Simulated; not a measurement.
## Band structure of RbLaS2

```xyz
4
Lattice="2.1480 1.2401 7.6433 -2.1480 1.2401 7.6433 0.0000 -2.4803 7.6433" Properties=species:S:1:pos:R:3 pbc="T T T"
Rb    0.0000    0.0000    0.0000
La    0.0000    0.0000   11.4650
S     0.0000    0.0000    5.3587
S     0.0000    0.0000   17.5713
```

Atoms are numbered in the order listed.

The cell comes from COD entry 4030785, which wasn't checked; take it as a given geometry.

No spin–orbit coupling, which matters for the heavy atoms here.

All numbers below come from DFT, LDA, all-electron LAPW, scalar-relativistic.

The runs use a Γ-centred 7×7×7 k mesh, Fermi–Dirac smearing of 0.01 eV, basis error target 0.5 meV/atom, no spin polarisation.

Points in fractions of the reciprocal vectors of this cell: Γ (0, 0, 0), T (0.5, 0.5, 0.5), H2 (0.816, 0.184, 0.5), H0 (0.5, -0.184, 0.184), L (0.5, 0, 0), S0 (0.342, -0.342, 0), S2 (0.658, 0, 0.342), F (0.5, 0, 0.5). The path runs Γ–T–H2–H0–L–Γ–S0–S2–F. Energies are in eV from the top of the valence band; (×n) counts levels within 4 meV of each other, which need not be degenerate by symmetry.

(1) Is there a gap, and where are the band edges?

(2) List the levels between -14 and 3.5 eV at the symmetry points.

Results:

(1) 2.43 eV, indirect from Γ to F (0.5, 0, 0.5).

(2) 
Γ: -10.53, -10.22, -9.36 (×2), -8.89, -2.18, -1.37 (×2), -0.20, 0.00 (×2)
T: -10.80, -9.74, -9.36 (×2), -9.12, -1.73, -1.31 (×2), -0.93, -0.10 (×2), 3.38
H2: -10.22, -10.11, -9.43, -9.39, -9.38, -1.46, -1.42, -1.17, -0.81, -0.79, -0.38, 3.21, 3.41, 3.49
H0: -10.22, -10.11, -9.43, -9.39, -9.38, -1.46, -1.42, -1.17, -0.81, -0.79, -0.38, 3.21, 3.41, 3.49
L: -10.60, -9.62, -9.55, -9.45, -9.31, -1.96, -1.09, -1.02, -0.92, -0.60, -0.32, 2.95
S0: -10.17, -10.17, -9.43, -9.39, -9.37, -1.50, -1.38, -1.18, -0.82, -0.78, -0.37, 3.22, 3.45, 3.46
S2: -10.17, -10.17, -9.43, -9.39, -9.37, -1.50, -1.38, -1.18, -0.82, -0.78, -0.37, 3.22, 3.45, 3.46
F: -10.33, -10.17, -9.49, -9.45, -9.07, -2.25, -1.18, -1.10, -0.76, -0.26, -0.20, 2.43

The run behind this (4 atoms in its input) needed 35 s on one thread of Intel Xeon 6975P-C (Granite Rapids), with a peak memory of 0.56 GiB. Launch command: `dft run input.yaml --threads 1 --pin off --max-ram 4096MiB --backend cpu --events-out ev --progress --plain --runs-dir out`. The host was shared with other jobs. The program was a development build.
